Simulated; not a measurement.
CdCl2 (started from an entry of an open crystallographic database), relaxed with r2SCAN+rVV10 in a plane-wave code. It is trigonal, R-3m (No. 166); conventional cell a = 3.833 Å, c = 17.462 Å, 24.68 Å³ an atom. Cd has 6 Cl at 2.64 Å; Cl has 3 Cd at 2.64 Å.

The axes x, y and z are those of this cell:
```yaml
crystal:
  lattice:
    - [1.91643, 1.10645, 5.82054]
    - [-1.91643, 1.10645, 5.82054]
    - [0.00000, -2.21291, 5.82054]
  atoms:
    - { symbol: Cd, position: [0.00000, 0.00000, 0.00000] }
    - { symbol: Cl, position: [0.25113, 0.25113, 0.25113] }
    - { symbol: Cl, position: [0.74887, 0.74887, 0.74887] }
```

Unstrained: The PBE gap is indirect, 3.519 eV (F to Γ), below the direct gap of 3.728 eV at Γ. With r2SCAN the valence top lies at F and the conduction bottom at Γ, 4.163 eV higher; the smallest vertical gap, at Γ, is 4.382 eV. HSE06 gives an indirect gap of 4.921 eV, from F to Γ; the least direct gap is 5.132 eV at Γ. Meshes: PBE 8×8×8, r2SCAN 8×8×8, HSE06 6×6×6. Strains are changes of length per length, and xy shears are angles. After each strain the atoms were relaxed again with r2SCAN+rVV10 in this cell and within any symmetry left, so distortions that break it or need a larger cell weren't tested; points keep the names that they have in the unstrained zone. The values are computed, spin-unpolarised, and not measurements.

Problem. Apply xy shear, engineering strain (angle) +3.68 %. How far does the gap move, against the unstrained cell?

Solution. PBE: the gap goes from 3.519 to 3.501 eV (-0.018 eV); the F points, equivalent before, split by 29 meV, and the valence top lies at those like (0, 1/2, 1/2). r2SCAN: the gap goes from 4.163 to 4.144 eV (-0.020 eV); the F points, equivalent before, split by 30 meV, and the valence top lies at those like (0, 1/2, 1/2). HSE06: the gap goes from 4.921 to 4.900 eV (-0.021 eV); the F points, equivalent before, split by 31 meV, and the valence top lies at those like (0, 1/2, 1/2).

Problem. Apply uniaxial +5.0 % along x, other directions held. How far does the gap move, against the unstrained cell?

Solution. PBE: the gap goes from 3.519 to 3.360 eV (-0.160 eV). r2SCAN: the gap goes from 4.163 to 3.988 eV (-0.176 eV). HSE06: the gap goes from 4.921 to 4.751 eV (-0.170 eV).

Problem. Apply uniaxial +0.71 % along z, other directions held. How far does the gap move, against the unstrained cell?

Solution. PBE: the gap goes from 3.519 to 3.536 eV (+0.016 eV). r2SCAN: the gap goes from 4.163 to 4.179 eV (+0.016 eV). HSE06: the gap goes from 4.921 to 4.937 eV (+0.016 eV).

Problem. Apply epitaxial +0.9 % in the xy plane, free normal strain -1.02 %. How far does the gap move, against the unstrained cell?

Solution. PBE: the gap goes from 3.519 to 3.449 eV (-0.071 eV). r2SCAN: the gap goes from 4.163 to 4.088 eV (-0.075 eV). HSE06: the gap goes from 4.921 to 4.848 eV (-0.073 eV).

The runs are scalar-relativistic, without spin-orbit coupling.

Wall times with 3 atoms in the input: PBE single point (5 runs), 1.7 to 6.6 s each; r2SCAN single point (5 runs), 4.3 to 15 s each; HSE06 single point (5 runs), 89 s to 3 min each. They ran on 4 threads of Arm Neoverse V1. Launch command: `dft run input.yaml --threads 4 --pin off --max-ram 4608MiB --backend cpu --events-out ev --progress --plain --runs-dir out`. Each time covers all that its run computed. The hosts were shared with other jobs. The program was a development build.
